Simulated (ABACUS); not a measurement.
# WO3 (P6/mmm) in ABACUS: single point with LDA

Aim: the single point of WO3 with LDA.

All numbers are computed with ABACUS 3.10.1; they aren't measurements. Logs are shortened: lines on timing, memory, paths and dates and some standing lists are left out, and cuts for length are marked.

## (1) The structure

The structure is hexagonal, space group P6/mmm (No. 191). Conventional cell: a = 7.298 Å, b = 7.298 Å, c = 3.899 Å, α = 90.00°, β = 90.00°, γ = 120.00°. Around W (site symmetry mmm) lie 6 O at 1.89 to 1.95 Å. O (site symmetry mm2) is surrounded by 2 W at 1.89 Å. O (site symmetry mmm) has 2 W at 1.95 Å as nearest neighbours.

## (2) Single point, LDA

File run_abacus.py:

```python
"""ABACUS run from a structure file: ASE reads it, the script writes STRU, KPT and INPUT."""
import re
import subprocess
from ase.io import read
from ase.units import Bohr

atoms = read("POSCAR")
atoms = atoms[(-atoms.numbers).argsort(kind="stable")]  # ABACUS lists atoms element by element
pseudo = {'W': 'W.upf', 'O': 'O.upf'}
orbital = {}
magmoms = None
kmesh = [3, 3, 6]
params = {
    'suffix': 'WO3',
    'calculation': 'scf',
    'basis_type': 'pw',
    'pseudo_dir': './',
    'symmetry': 1,
    'dft_functional': 'pz',
    'ecutwfc': 124,
    'pseudo_rcut': 7,
    'nspin': 1,
    'nbands': 89,
    'ks_solver': 'dav',
    'smearing_method': 'fd',
    'smearing_sigma': 0.00367493,
    'scf_thr': 1e-08,
    'scf_nmax': 100,
    'mixing_type': 'broyden',
    'mixing_beta': 0.7,
    'cal_force': 1,
    'cal_stress': 1,
    'out_chg': 1,
    'out_pot': 2,
    'out_elf': 1,
}

symbols = atoms.get_chemical_symbols()
elements = list(dict.fromkeys(symbols))
lines = ["ATOMIC_SPECIES"] + [f"{e} {atoms.get_masses()[symbols.index(e)]:.4f} {pseudo[e]}" for e in elements]
if orbital:
    lines += ["", "NUMERICAL_ORBITAL"] + [orbital[e] for e in elements]
lines += ["", "LATTICE_CONSTANT", f"{1 / Bohr:.10f}", "", "LATTICE_VECTORS"]
lines += [" ".join(f"{x:.10f}" for x in v) for v in atoms.cell]
lines += ["", "ATOMIC_POSITIONS", "Direct"]
for e in elements:
    lines += ["", e, "0.0", str(symbols.count(e))]
    for i, p in enumerate(atoms.get_scaled_positions(wrap=False)):
        if symbols[i] == e:
            mag = "" if magmoms is None else " mag " + " ".join(str(x) for x in (magmoms[i] if isinstance(magmoms[i], list) else [magmoms[i]]))
            lines.append(" ".join(f"{x:.10f}" for x in p) + " 1 1 1" + mag)
open("STRU", "w").write("\n".join(lines) + "\n")
open("KPT", "w").write("K_POINTS\n0\nGamma\n%d %d %d 0 0 0\n" % tuple(kmesh))
open("INPUT", "w").write("INPUT_PARAMETERS\n" + "".join(f"{k:<20s}{v}\n" for k, v in params.items()))

done = subprocess.run(['mpirun', '-np', '4', 'abacus'])
if done.returncode:
    raise SystemExit(done.returncode)
log = open("OUT.WO3/running_scf.log").read()
print("final energy (eV):", re.findall(r"FINAL_ETOT_IS (\S+)", log))
```

File POSCAR:

```
WO3
1.0
    7.2980000000      0.0000000000      0.0000000000
   -3.6490000000      6.3202533968      0.0000000000
    0.0000000000      0.0000000000      3.8990000000
W O
3 9
Direct
    0.0000000000      0.5000000000      0.0000000000
    0.5000000000      0.5000000000      0.0000000000
    0.5000000000      0.0000000000      0.0000000000
    0.4240000000      0.2120000000      0.0000000000
    0.2120000000      0.7880000000      0.0000000000
    0.7880000000      0.5760000000      0.0000000000
    0.5760000000      0.7880000000      0.0000000000
    0.7880000000      0.2120000000      0.0000000000
    0.2120000000      0.4240000000      0.0000000000
    0.0000000000      0.5000000000      0.5000000000
    0.5000000000      0.5000000000      0.5000000000
    0.5000000000      0.0000000000      0.5000000000
```

Potentials or basis: PseudoDojo NC SR 0.4.1 LDA stringent, plane waves.

Started as:

```console
$ OMP_NUM_THREADS=1 python run_abacus.py > log
```

running log:

```text
ABACUS v3.10.1

               Atomic-orbital Based Ab-initio Computation at UStc

 ------------------------------------------------------------------------------------

 READING GENERAL INFORMATION
                           global_out_dir = OUT.WO3/
                           global_in_card = INPUT
                               pseudo_dir = ./
                              orbital_dir =
                                    DSIZE = 4
                                    GSIZE = 1

 READING UNITCELL INFORMATION
                                    ntype = 2
                  lattice constant (Bohr) = 1.88973
              lattice constant (Angstrom) = 1

 READING ATOM TYPE 1
                               atom label = W
                      L=0, number of zeta = 1
                      L=1, number of zeta = 1
                      L=2, number of zeta = 1
             number of atom for this type = 3

 READING ATOM TYPE 2
                               atom label = O
                      L=0, number of zeta = 1
                      L=1, number of zeta = 1
                      L=2, number of zeta = 1
             number of atom for this type = 9

                        TOTAL ATOM NUMBER = 12
DIRECT COORDINATES
    atom                   x                   y                   z     mag                  vx                  vy                  vz
taud_W1            0.0000000000        0.5000000000        0.0000000000  0.0000        0.0000000000        0.0000000000        0.0000000000
taud_W2            0.5000000000        0.5000000000        0.0000000000  0.0000        0.0000000000        0.0000000000        0.0000000000
taud_W3            0.5000000000        0.0000000000        0.0000000000  0.0000        0.0000000000        0.0000000000        0.0000000000
taud_O1            0.4240000000        0.2120000000        0.0000000000  0.0000        0.0000000000        0.0000000000        0.0000000000
taud_O2            0.2120000000        0.7880000000        0.0000000000  0.0000        0.0000000000        0.0000000000        0.0000000000
taud_O3            0.7880000000        0.5760000000        0.0000000000  0.0000        0.0000000000        0.0000000000        0.0000000000
taud_O4            0.5760000000        0.7880000000        0.0000000000  0.0000        0.0000000000        0.0000000000        0.0000000000
taud_O5            0.7880000000        0.2120000000        0.0000000000  0.0000        0.0000000000        0.0000000000        0.0000000000
taud_O6            0.2120000000        0.4240000000        0.0000000000  0.0000        0.0000000000        0.0000000000        0.0000000000
taud_O7            0.0000000000        0.5000000000        0.5000000000  0.0000        0.0000000000        0.0000000000        0.0000000000
taud_O8            0.5000000000        0.5000000000        0.5000000000  0.0000        0.0000000000        0.0000000000        0.0000000000
taud_O9            0.5000000000        0.0000000000        0.5000000000  0.0000        0.0000000000        0.0000000000        0.0000000000

                          Volume (Bohr^3) = 1213.64
                             Volume (A^3) = 179.842

 Lattice vectors: (Cartesian coordinate: in unit of a_0)
               +7.298                  +0                  +0
               -3.649            +6.32025                  +0
                   +0                  +0              +3.899
 Reciprocal vectors: (Cartesian coordinate: in unit of 2 pi/a_0)
            +0.137024          +0.0791108                  -0
                   -0           +0.158222                  -0
                   +0                  -0           +0.256476
 The esolver type has been set to : ksdft_pw

                PAO radial cut off (Bohr) = 7

 Read in pseudopotential file is W.upf
                     pseudopotential type = NC
          exchange-correlation functional = SLAPWNOGXNOGC
                 nonlocal core correction = 1
                        valence electrons = 28
                                     lmax = 3
                           number of zeta = 5
                     number of projectors = 8
                           L of projector = 0
                           L of projector = 0
                           L of projector = 1
                           L of projector = 1
                           L of projector = 2
                           L of projector = 2
                           L of projector = 3
                           L of projector = 3
 XC functional updated to : pz
          exchange-correlation functional = PZ
                PAO radial cut off (Bohr) = 7

 Read in pseudopotential file is O.upf
                     pseudopotential type = NC
          exchange-correlation functional = SLA PW NOGXNOGC
                 nonlocal core correction = 1
                        valence electrons = 6
                                     lmax = 2
                           number of zeta = 2
                     number of projectors = 5
                           L of projector = 0
                           L of projector = 0
                           L of projector = 1
                           L of projector = 1
                           L of projector = 2
 XC functional updated to : pz
          exchange-correlation functional = PZ
     initial pseudo atomic orbital number = 87
[... 118 lines left out ...]
       6  0.33333333  0.33333333  0.16666667  0.0741      13
       7  0.00000000  0.00000000  0.33333333  0.0370      18
       8 -0.33333333  0.33333333  0.33333333  0.2222      19
       9  0.33333333  0.33333333  0.33333333  0.0741      22
      10  0.00000000  0.00000000  0.50000000  0.0185      27
      11 -0.33333333  0.33333333  0.50000000  0.1111      28
      12  0.33333333  0.33333333  0.50000000  0.0370      31

                               nkstot now = 12
[... K-POINTS DIRECT COORDINATES: 12 rows ...]

           k-point number in this process = 12
       minimum distributed K point number = 12
[... stars of the k points ...]

[... K-POINTS CARTESIAN COORDINATES: 12 rows ...]

[... K-POINTS DIRECT COORDINATES: 12 rows ...]

 SETUP PLANE WAVES FOR WAVE FUNCTIONS
     energy cutoff for wavefunc (unit:Ry) = 124
              fft grid for wave functions = [ 100, 100, 54 ]
                    number of plane waves = 32403
                         number of sticks = 1789

 PARALLEL PW FOR WAVE FUNCTIONS
     PROC   COLUMNS(POT)             PW
        1            447           8101
        2            447           8101
        3            447           8101
        4            448           8100
 --------------- sum -------------------
        4           1789          32403

 SETUP NONLOCAL PSEUDOPOTENTIALS IN PLANE WAVE BASIS
 W non-local projectors:
 projector 1 L=0
 projector 2 L=0
 projector 3 L=1
 projector 4 L=1
 projector 5 L=2
 projector 6 L=2
 projector 7 L=3
 projector 8 L=3
 O non-local projectors:
 projector 1 L=0
 projector 2 L=0
 projector 3 L=1
 projector 4 L=1
 projector 5 L=2
      TOTAL NUMBER OF NONLOCAL PROJECTORS = 213

 Init Non-Local PseudoPotential table :
 Init Non-Local-Pseudopotential done.

                                     npwx = 7117

 Make real space PAO into reciprocal space.
       max mesh points in Pseudopotential = 701
     dq(describe PAO in reciprocal space) = 0.01
                                    max q = 1341

 number of pseudo atomic orbitals for W is 5
WARNING: norm of atomic wavefunction # 4 of atomic type W is 0.999384, renormalized
WARNING: norm of atomic wavefunction # 5 of atomic type W is 0.996631, renormalized

 number of pseudo atomic orbitals for O is 2
WARNING: norm of atomic wavefunction # 2 of atomic type O is 0.99998, renormalized

 -------------------------------------------
 SELF-CONSISTENT
 -------------------------------------------
                                 init_chg = atomic

 PW ALGORITHM --------------- ION=   1  ELEC=   1--------------------------------

 Density error is 5.48611332874
                          Error Threshold = 0.01
----------------------------------------------------------
     Energy           Rydberg                 eV
----------------------------------------------------------
 E_KohnSham     -2345.3773384676     -31910.4957632343
 E_Harris       -2392.5482060849     -32552.2883424332
 E_Fermi        0.4220453257         5.7422212440
----------------------------------------------------------
[... 135 lines left out ...]
 Density error is 5.32762212157e-09
                          Error Threshold = 1.62456663351e-11
----------------------------------------------------------
     Energy           Rydberg                 eV
----------------------------------------------------------
 E_KohnSham     -2348.0505462979     -31946.8666216644
 E_KS(sigma->0) -2348.0505259207     -31946.8663444177
 E_Harris       -2348.0525405004     -31946.8937541806
 E_band         -146.4644093941      -1992.7505219640
 E_one_elec     -2164.1825658425     -29445.2144077178
 E_Hartree      1159.2133759362      15771.9071105485
 E_xc           -361.7481688376      -4921.8363372573
 E_Ewald        -981.3331467996      -13351.7224327446
 E_entropy(-TS) -0.0000407545        -0.0005544932
 E_descf        0.0000000000         0.0000000000
 E_exx          0.0000000000         0.0000000000
 E_Fermi        0.4754247378         6.4684854041
----------------------------------------------------------

 charge density convergence is achieved
 final etot is -31946.866622 eV
 EFERMI = 6.4684854041 eV
The vacuum level is 11.137540829 eV

 STATE ENERGY(eV) AND OCCUPATIONS    NSPIN == 1
 1/12 kpoint (Cartesian) = 0.0000 0.0000 0.0000 (7087 pws)
       1       -68.5791      0.0370370
       2       -68.5772      0.0370370
       3       -68.5772      0.0370370
       4       -32.9184      0.0370370
       5       -32.9015      0.0370370
       6       -32.9015      0.0370370
[... 536 lines left out ...]
      88        17.5906        0.00000
      89        17.5906        0.00000

[... levels at 6 further k points ...]

------------------------------------------------------------------------------------------
 TOTAL-FORCE (eV/Angstrom)
------------------------------------------------------------------------------------------
                        W1         0.0000000000         0.0000000000         0.0000000000
                        W2         0.0000000000         0.0000000000         0.0000000000
                        W3         0.0000000000         0.0000000000         0.0000000000
                        O1         0.3146977717         0.1816908432         0.0000000000
                        O2         0.3146977717        -0.1816908432         0.0000000000
                        O3         0.0000000000        -0.3633816864         0.0000000000
                        O4        -0.3146977717        -0.1816908432         0.0000000000
                        O5        -0.3146977717         0.1816908432         0.0000000000
                        O6         0.0000000000         0.3633816864         0.0000000000
                        O7         0.0000000000         0.0000000000         0.0000000000
                        O8         0.0000000000         0.0000000000         0.0000000000
                        O9         0.0000000000         0.0000000000         0.0000000000
------------------------------------------------------------------------------------------

----------------------------------------------------------------
 TOTAL-STRESS (KBAR)
----------------------------------------------------------------
        -0.4425729506        -0.0000000000        -0.0000000000
         0.0000000000        -0.4425729506         0.0000000000
        -0.0000000000         0.0000000000      -175.5234709391
----------------------------------------------------------------
 TOTAL-PRESSURE: -58.802872 KBAR

 --------------------------------------------
 !FINAL_ETOT_IS -31946.8666216643505322 eV
 --------------------------------------------
```

Run time: 3.2 min. Hardware: 4 MPI ranks of Intel Xeon 6975P-C (Granite Rapids), shared host; peak memory 1.4 GiB.

Results:

- Free energy: -31946.8666 eV
- Pressure: -5.9 GPa
- Largest force: 0.363 eV/Å
- Band gap on the k mesh: 0.52 eV, indirect (least direct gap 1.41 eV)

Forces in eV/Å, atoms in the order of the input:
```
W    0.000  0.000  0.000
W    0.000  0.000  0.000
W    0.000  0.000  0.000
O    0.315  0.182  0.000
O    0.315 -0.182  0.000
O    0.000 -0.363  0.000
O   -0.315 -0.182  0.000
O   -0.315  0.182  0.000
O    0.000  0.363  0.000
O    0.000  0.000  0.000
O    0.000  0.000  0.000
O    0.000  0.000  0.000
```

Levels at points of the mesh, in eV from the valence-band top:
```csv
k point,band 67,band 68,band 69,band 70,band 71,band 72
"(0.00, 0.00, 0.00)",-0.93,-0.89,-0.89,0.52,0.64,0.64
"(0.00, 0.00, 0.50)",-0.08,0.00,0.00,2.43,2.43,3.74
```

Caveat: spin-orbit coupling is left out, which moves the levels of the heavy elements; an odd mesh through Γ misses points on the zone boundary, where band edges often lie.
